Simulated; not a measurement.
**FeCo3: how the ratio of density to wavefunction cutoff moves the results**

Computed with DFT PBE, scalar-relativistic, plane waves, PAW.

```xyz
4
Lattice="3.5357 0.0000 0.0000 0.0000 3.5357 0.0000 0.0000 0.0000 3.5357" Properties=species:S:1:pos:R:3 pbc="T T T"
Fe    0.0000    0.0000    0.0000
Co    1.7679    1.7679    0.0000
Co    1.7679    0.0000    1.7679
Co    0.0000    1.7679    1.7679
```

- plane-wave cutoff: 420 eV
- Γ-centred k-mesh: 12×12×12
- occupation rule: Gaussian smearing, 0.1 eV
- list of starting moments (μB, in atom order): 2.88 1.85 1.85 1.85
- check for lower electronic states after the SCF: on
- valence charge of the PAW sets: Fe 16, Co 17

The atoms are held and the ratio of density to wavefunction cutoff is swept. Energies are extrapolated to zero smearing and count from the reference run, 9. The cell isn't necessarily relaxed at this level. Pressure is positive in compression.

| ratio | ΔE (meV/atom) | P (GPa) | cell moment (μB) |
| --- | --- | --- | --- |
| 2 | ? | ? | ? |
| 3 | -0.21 | 1.59 | 7.41 |
| 9 | 0.00 | 1.57 | 7.41 |

**Question.** Fill in the withheld rows.

**Answer.** The withheld rows:

```tsv
ratio	ΔE (meV/atom)	P (GPa)	cell moment (μB)
2	-9.66	2.52	7.42
```

Moments started parallel; other magnetic orders weren't tried and can lie lower.

Cost: 3 runs of about 1.8 core-minutes in all, on Arm Neoverse V2 (shared hosts).